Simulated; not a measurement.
Crystal: HfSiSe.

```
Hf Se Si
1.0
     3.63000    0.00000    0.00000
     0.00000    3.63000    0.00000
     0.00000    0.00000    8.32000
Hf Se Si
2 2 2
Direct
  0.50000 0.00000 0.74100
  0.00000 0.50000 0.25900
  0.50000 0.00000 0.38500
  0.00000 0.50000 0.61500
  0.50000 0.50000 0.00000
  0.00000 0.00000 0.00000
```

```yaml
Program: an electronic-structure code
Task: relaxation of cell and atoms
Functional: PBE
Dispersion: D3(BJ)
Potentials_or_basis: built-in PAW
Cutoff: "420 eV (not typed: the program's choice for these potentials)"
k_mesh: 7 × 7 × 4
Occupations: fermi-dirac, width 0.05 eV
Spin: no spin polarisation
```

At the start: volume 18.27 Å³/atom.

Task: How do energy, volume and symmetry change on relaxing?

Result: It ends after 7 steps and the volume is 17.63 Å³/atom (-3.5 %); space group P4/nmm (No. 129, to 0.05 Å).

The path:
```
step  energy change (eV)  largest force (eV/Å)  volume (Å³)
   1              0.0000                0.3933       109.63
   2             -0.0840                0.1377       105.30
   3             -0.0839                0.1583       106.15
   4             -0.0877                0.0329       105.75
   5             -0.0878                0.0045       105.77
   6             -0.0878                0.0073       105.79
   7             -0.0872                0.0073       105.79
```

Final structure:
```xyz
6
Lattice="3.5834 0.0000 0.0000 0.0000 3.5834 0.0000 0.0000 0.0000 8.2383" Properties=species:S:1:pos:R:3 pbc="T T T"
Hf    1.7917    0.0000    6.1315
Hf    0.0000    1.7917    2.1068
Se    1.7917    0.0000    3.1295
Se    0.0000    1.7917    5.1088
Si    1.7917    1.7917    0.0000
Si    0.0000    0.0000    0.0000
```

Caveat: the plane-wave basis is chosen anew once the cell has moved, so the energies of steps on either side of that aren't comparable; pairwise dispersion overbinds metals, which lowers pressure and volume.

The PBE+D3(BJ) cell relaxation behind this (6 atoms in its input) took 70 s (wall time) on 2 threads of Arm Neoverse V1, with a peak memory of 0.5 GiB. Command: `dft run input.yaml --threads 2 --pin off --max-ram 5632MiB --backend cpu --events-out ev --progress --plain --runs-dir out`. The host was shared, so the time is rough. The program was a development build.
